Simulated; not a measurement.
# Fe (bcc): the equilibrium volume

Aim: the volume at which the pressure of Fe (bcc) vanishes. The run doesn't test whether this is the element's stable form.

Computed with an electronic-structure code (DFT PBEsol, scalar-relativistic, plane waves, PAW, unless a step's input says otherwise).

**1. The structure to begin with**

It takes space group Im-3m (No. 229, cubic). Conventional cell: a = 2.870 Å, b = 2.870 Å, c = 2.870 Å, α = 90.00°, β = 90.00°, γ = 90.00°. Fe (site symmetry m-3m) has 8 Fe at 2.49 Å as nearest neighbours.

As a file:

```
CELL_PARAMETERS angstrom
-1.43500 1.43500 1.43500
1.43500 -1.43500 1.43500
1.43500 1.43500 -1.43500
ATOMIC_POSITIONS crystal
Fe 0.00000 0.00000 0.00000
```

The moments start at Fe 2.50 μB.

**2. The first run**

input.yaml

```yaml
crystal:
  lattice:
    - [-1.435, 1.435, 1.435]
    - [1.435, -1.435, 1.435]
    - [1.435, 1.435, -1.435]
  atoms:
    - { symbol: Fe, position: [0.0, 0.0, 0.0], spin: 2.5 }
basis:
  ecutwfc: 420
  ecutrho_ratio: 4
kpoints:
  mp_grid: { grid: [20, 20, 20] }
hamiltonian:
  xc: pbesol
scf:
  occupations: { method: gaussian, width: 0.05 }
output:
  forces: true
  stress: true
  eigenvalues: true
  populations: true
magnetization:
  spin_polarized: true
```

Further steps of the session: A step to a new volume; A step to a new volume; A step to a new volume.

Before running it: what results should come out? Wanted: volume; pressure; conventional cell; gap on the mesh; spin moments in spheres.

The runs gave:

| quantity | value |
| --- | --- |
| volume | 10.804 Å³/atom |
| pressure | -0.01 GPa |
| conventional cell | a = 2.785 Å, b = 2.785 Å, c = 2.785 Å, α = 90.00°, β = 90.00°, γ = 90.00° |
| gap on the mesh | none (metal) |
| spin moments in spheres | Fe 2.10 μB |

What this shows: Over the 4 runs shown the cell moved from 11.82 to 10.80 Å³/atom, a change of -8.6 %, where the pressure is zero within 0.01 GPa.

**Sources of the measured values.**

The phase is α-iron, space group Im-3m, stable at ambient pressure up to 911 °C and ferromagnetic below its Curie point. Values from reference works are called compiled below; they set the scale and are not fine tests.

The lattice constant is 2.83873 ± 0.00010 Å at room temperature and 4.2 GPa, from Rietveld refinement of neutron diffraction [2]. The bcc iron had formed by decomposition of a deuteride and made up just under half of the sample by mass [2]. A calculation should be compared at that pressure, since the lattice constant is larger at ambient pressure. In a 44 nm epitaxial film on MgO(001), EXAFS gives a nearest-neighbour distance of 2.467 ± 0.004 Å, with a general statistical error of 0.01 Å for such distances [5]. This is slightly below the usual bulk distance at ambient pressure.

The compiled room-temperature elastic constants are C₁₁ = 237, C₁₂ = 141 and C₄₄ = 116 GPa [1]. Polycrystalline iron has a Young's modulus of 213 GPa and a shear modulus of 83 GPa [8], which call for an orientational average of the calculated constants.

The compiled cohesive energy is 4.28 eV per atom at 0 K, relative to neutral ground-state atoms [7]. The α–γ transition at 911 °C takes up 0.90 kJ/mol [12]. It starts from paramagnetic iron, as the Curie point is 770 °C [10], so it does not measure the energy difference between ferromagnetic bcc and fcc iron at zero kelvin.

The same neutron refinement gives a moment of 2.1 ± 1.1 μB per atom [2], too uncertain to test a calculation; the usual value is roughly 2.2 μB. The compiled hyperfine field, from ⁵⁷Fe Mössbauer spectroscopy at 298 K, has a magnitude of 33.04 ± 0.03 T [3]; its sign is negative. The compiled spin-wave stiffness is 281 meV Å², one of several literature values between 266 and 310 meV Å² listed there [11], and the anisotropy constant K₁ is 4.8 × 10⁴ J/m³ at room temperature [9].

Low-temperature calorimetry gives a compiled electronic specific heat coefficient of 5.0 mJ/(mol K²) and a Debye temperature of 464 K [6]. The former includes many-body enhancement and so exceeds what the bare band density of states gives.

Valence-band photoemission at normal emission from epitaxial Fe on ZnSe(001) shows overlapping structures 0.3 and 0.8 eV below the Fermi level, and a further peak at 2.6 eV that is clear above two monolayers [13]. Earlier work on bulk Fe(001), quoted there, places the majority-spin features near Γ at 0.7 and 2.3 eV, and assigns a feature at 0.3 eV to minority spin [13]. Angular integration and photon energy may account for part of the difference. These are peak positions, not exact band energies at Γ, and correlation narrows the measured d bands relative to Kohn–Sham bands.

For the pure metal, the Fe 2p₃/₂ binding energy and the L₃ absorption edge both lie at 707.2 ± 0.1 eV [4]. Both involve a core hole, so neither should be compared with a ground-state core eigenvalue.

Sources

[1] a printed reference work, on elastic constants and waves in cubic crystals
[2] "Hexagonal Close-packed Iron Hydride behind the Conventional Phase Diagram" (2019, doi:10.1038/s41598-019-48817-7)
[3] a printed reference work, on Moessbauer parameters of iron-bearing minerals
[4] "Chemical Interaction and Electronic Structure in a Compositionally Complex Alloy: a Case Study by means of X-ray Absorption and X-ray Photoelectron Spectroscopy" (2020, arXiv:2009.11398)
[5] "Crystal structure and local ordering in epitaxial Fe$_{100-x}$Ga$_x$/MgO(001) films" (2018, arXiv:1802.08740)
[6] a printed reference work, on low temperature specific heats of metals
[7] a printed reference work, on covalent crystals and cohesive energies of elements
[8] a printed reference work, on elastic moduli of polycrystals and temperature coefficients
[9] a printed reference work, on magnetic properties of transition metals for spintronics
[10] a printed reference work, on magnetic properties of alloys, antiferromagnets and ferromagnetic elements
[11] a printed reference work, on exchange stiffness and micromagnetic parameters of ferromagnets
[12] a printed reference work, on enthalpies of phase change and heat capacities
[13] "Interface bonding of a ferromagnetic/semiconductor junction : a photoemission study of Fe/ZnSe(001)" (2006, arXiv:cond-mat/0601710)

Timing: 4 timed runs behind this (PBEsol single point) took 4.2 to 4.6 s of wall time each, on 4 threads (processor not recorded). The program was a development build.
